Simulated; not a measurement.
Input and command of a calculation (plane waves; scalar-relativistic PAW potentials unless the input names others):

```yaml
crystal:
  lattice:
    - [2.7787320243, 0.0, 0.0]
    - [0.0, 2.7787320243, 0.0]
    - [0.0, 0.0, 7.5650313192]
  atoms:
    - { symbol: Al, position: [0.0, 0.0, 0.5] }
    - { symbol: Al, position: [0.5, 0.5, 0.2232686631] }
    - { symbol: Al, position: [0.5, 0.5, 0.7767313369] }
    - { symbol: Cu, position: [0.0, 0.0, 0.0] }
kpoints:
  mp_grid: { grid: [16, 16, 6], shift: [0.5, 0.5, 0.5] }
hamiltonian:
  xc: pbe
scf:
  occupations: { method: fermi_dirac, width: 0.15 }
  lower_state_search: "off"
output:
  forces: true
  eigenvalues: true
  stress: true
```

```bash
dft run input.yaml --threads 1 --pin off --max-ram 3072MiB --backend cpu --events-out ev --progress --plain --runs-dir out
```

Abridged log:
```
Basis set: ecut = 420 eV, 1173 PW (Γ), exchange–correlation on 40×40×108 points (8 copies of the dense FFT grid, shifted against one another)
Bands: 18, of which v1, the nominal top of the filled ones, is band 14 counted from 1 (13 counted from 0)
Symmetry: 16 space group operations
k-points: 108 of 1536
SCF iter   1: F=—  HF=-8238.093444 eV  |F-HF|=—  |Δ(HF+E_count)|=         —  Δρ=1.54e-3  dr2=3.58e-3  ethr=1.77e-3  ⟨swp⟩=6.0  Hψ=10323  notcnv=0
SCF iter   2: F=—  HF=-8238.093225 eV  |F-HF|=—  |Δ(HF+E_count)|=   2.19e-4  Δρ=9.11e-4  dr2=1.75e-3  ethr=1.28e-5  ⟨swp⟩=1.5  Hψ=2904  notcnv=0
SCF iter   3: F=—  HF=-8238.093408 eV  |F-HF|=—  |Δ(HF+E_count)|=   1.83e-4  Δρ=2.17e-3  dr2=1.71e-3  ethr=6.26e-6  ⟨swp⟩=2.0  Hψ=2816  notcnv=0
SCF iter   4: F=—  HF=-8238.093044 eV  |F-HF|=—  |Δ(HF+E_count)|=   3.64e-4  Δρ=3.26e-4  dr2=4.78e-5  ethr=6.10e-6  ⟨swp⟩=2.1  Hψ=2758  notcnv=0
SCF iter   5: F=—  HF=-8238.093251 eV  |F-HF|=—  |Δ(HF+E_count)|=   2.06e-4  Δρ=6.28e-5  dr2=3.97e-6  ethr=1.71e-7  ⟨swp⟩=2.3  Hψ=2741  notcnv=0
SCF iter   6: F=—  HF=-8238.093250 eV  |F-HF|=—  |Δ(HF+E_count)|=   3.07e-7  Δρ=2.33e-5  dr2=2.44e-7  ethr=1.42e-8  ⟨swp⟩=1.8  Hψ=2085  notcnv=0
SCF iter   7: F=-8238.093250 eV  HF=-8238.093250 eV  |F-HF|=5.82e-8  |Δ(HF+E_count)|=   1.50e-9  Δρ=1.35e-5  dr2=6.97e-8  ethr=3.57e-10  ⟨swp⟩=4.3  Hψ=6829  notcnv=0
SCF 1 converged in 7 iterations: F = -8238.093250 eV  dr2 = 6.97e-8
SCF converged after 7 iterations
Free energy (F): -8238.093250 eV
Harris-Foulkes:  -8238.093250 eV  (|F-HF|=5.82e-8)
Internal energy: -8238.006651 eV  (E = F + TS)
E sigma→0 (E₀):  -8238.049951 eV
Entropy (-TS):   -0.086600 eV (-21.650 meV/atom)
Fermi energy:    10.366753 eV
--- Forces (eV/Å), atoms counted from 1 ---
  atom   1  Al     0.00000000     0.00000000     0.00000000
  atom   2  Al     0.00000000     0.00000000     0.08224584
  atom   3  Al     0.00000000     0.00000000    -0.08224584
  atom   4  Cu     0.00000000     0.00000000     0.00000000
--- Stress (GPa, compression-positive) ---
        3.199037       0.000000       0.000000
        0.000000       3.199037       0.000000
        0.000000       0.000000       3.566108
  P = ⅓ Tr σ = 3.3214 GPa (33.214 kbar)
```

Apart from outputs, empty bands and the relaxation, which only the reference makes, the input differs from a reference run on usual settings in hamiltonian.xc: "r2scan" → "pbe"; scf.lower_state_search: not typed → "off"; kpoints.mp_grid.shift: not typed → [0.5, 0.5, 0.5]; basis.ecutwfc: 500 → not typed. The reference, at the same geometry, ended its own course with pressure -0.01 GPa, largest force 0.000 eV/Å, no gap on the mesh. This run converged in 7 SCF iterations with a total energy on another zero, pressure 3.32 GPa, largest force 0.082 eV/Å, no gap on the mesh.

Time: 3.7 s on 1 thread of Intel(R) Xeon(R) Platinum 8488C (Sapphire Rapids), with other jobs on the host, peak memory 0.44 GiB.